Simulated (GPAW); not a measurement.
A run of GPAW 26.7.0 is set up as follows.

File run.py:

```python
from ase import Atoms
from ase.filters import FrechetCellFilter
from ase.io import write
from ase.optimize import LBFGS
from gpaw import GPAW, PW

atoms = Atoms(['Cu'],
              cell=[[0.0, 1.8075, 1.8075],
                    [1.8075, 0.0, 1.8075],
                    [1.8075, 1.8075, 0.0]],
              scaled_positions=[[0.0, 0.0, 0.0]],
              pbc=True)

calc = GPAW(mode=PW(600),
            xc='RPBE',
            kpts={'size': (13, 13, 13), 'gamma': True},
            occupations={'name': 'fermi-dirac', 'width': 0.05},
            nbands=14,
            convergence={'density': 1e-05, 'forces': 0.0001},
            maxiter=150,
            txt='gpaw.txt')
atoms.calc = calc
opt = LBFGS(FrechetCellFilter(atoms), trajectory='relax.traj', logfile='-')
done = opt.run(fmax=0.02, steps=60)
calc.write('gs.gpw')
write('result.traj', atoms)
print('Converged:', done)
print('Cell:', atoms.cell.cellpar().round(4))
print('Volume:', round(atoms.get_volume(), 4))
print(atoms.get_scaled_positions().round(5))
```

Potentials or basis: the program's PAW data sets (release 1.2.1) made for this functional, pw.

Command:

```sh
$ OMP_NUM_THREADS=1 python run.py
```

(1) What does it give for the band gap on the k mesh?

(2) What does it give for the relaxed volume?

(3) Estimate the space group after relaxing (to 0.05 Å).

(4) Predict the relaxed cell.

Results:

(1) none (metal or under the smearing width).

(2) 12.53 Å³/atom.

(3) Fm-3m (No. 225).

(4) a = 2.607 Å, b = 2.607 Å, c = 2.607 Å, α = 60.00°, β = 60.00°, γ = 60.00°.

Caveat: with this Cu data set, volumes or pressures lay over 1.5 % or 2 GPa off other programs in two to four cells of ten; the real-space grid changes only in steps as the cell moves.

Run time: the RPBE cell relaxation behind this needed 37 s (wall time) on one thread of Arm Neoverse V1. The host was shared with other jobs, which can slow a run.
